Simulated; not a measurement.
# One structure, 3 elements: TaO2, TaS2, TaSe2

Plane-wave DFT with scalar-relativistic PAW potentials, cutoff 420 eV, Γ-centred meshes chosen by cell and gap, Gaussian smearing with energies taken to zero width. Every cell was relaxed (cell and atoms) in a run of its own, within the symmetry of its start. Functional: PBE.

All members share space group P6_3/mmc and the same sites; only the element on one set of sites changes (O, S, Se). Members needn't be the stable form of their composition. Energies over the elements, where given, are against the elements' standard states in the same functional (H₂, N₂, O₂ and halogens uncorrected, Hg as a solid). The first member:

Space group P6_3/mmc (No. 194). a = 2.972 Å, b = 2.972 Å, c = 11.648 Å, α = 90.00°, β = 90.00°, γ = 120.00°
```
atom site symmetry x y z
  Ta    2b      -6m2  0.0000  0.0000  0.2500
   O    4f       3m.  0.3333  0.6667  0.1480
```

Q: How do size, gap and binding change down the group?

A:
| compound | V (Å³/atom) | a (Å) | c (Å) | energy over elements (eV/atom) | largest moment (μB) |
| --- | --- | --- | --- | --- | --- |
| TaO2 | 14.85 | 2.972 | 11.648 | -2.305 | 0.18 |
| TaS2 | 22.46 | 3.340 | 13.946 | -1.065 | no spin |
| TaSe2 | 24.99 | 3.472 | 14.367 | -0.821 | no spin |

Over the series the volume grows at each step down the group; all are metallic on the mesh; binding against the elements weakens. Less electronegative, larger anions gain less from charge transfer and lattice energy, in line with the weaker binding.

Spin-orbit coupling is left out, which matters for the bands of heavy elements. Each cell of TaO2, TaS2, TaSe2 holds layers, and where no dispersion correction was added their binding is poorly described. Magnetic cells started from one order each; another order can shift an energy by tens of meV per atom.

Timing: 7 timed runs behind this took 5.4 s to 4.2 min of wall time each (median 37 s), on 1 to 10 threads of AMD EPYC 7R43 (Zen 3) or Intel Xeon Platinum 8259CL (Skylake/Cascade Lake), where recorded. Launch command of the longest: `dft run input.yaml --threads 1 --pin off --max-ram 2560MiB --backend cpu --events-out ev --progress --plain --runs-dir out`. Some hosts were shared with other jobs. The program was a development build.
